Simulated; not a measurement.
**AlP: equation of state with LDA**

The system is AlP.

```
P Al
1.0
     0.00000    2.72550    2.72550
     2.72550    0.00000    2.72550
     2.72550    2.72550    0.00000
P Al
1 1
Direct
  0.75000 0.75000 0.75000
  0.00000 0.00000 0.00000
```

```
Program             : unnamed code
Task                : equation of state
Functional          : LDA
Potentials or basis : built-in PAW
Cutoff              : 420 eV
Density cutoff      : 1680 eV
k mesh              : 8 × 8 × 8
Occupations         : fermi-dirac, width 0.05 eV
Spin                : no spin polarisation
```

* Equilibrium volume: 20.06 Å³/atom
* Bulk modulus: 90 GPa
* Pressure derivative of the bulk modulus: 4.2

Energy against volume, from the lowest point:
```tsv
volume (Å³/atom)	energy (meV/atom)
19.031	15.62
19.436	5.20
19.841	0.17
20.246	0.00
20.651	4.22
21.056	12.39
21.461	24.11
```

All runs of the series together: 2.2 s on 2 threads of AMD EPYC 9R45 96-Core Processor (Zen 5), on a shared host.

LDA usually gives volumes a few per cent too small. Zero-point motion and thermal expansion aren't in these numbers.
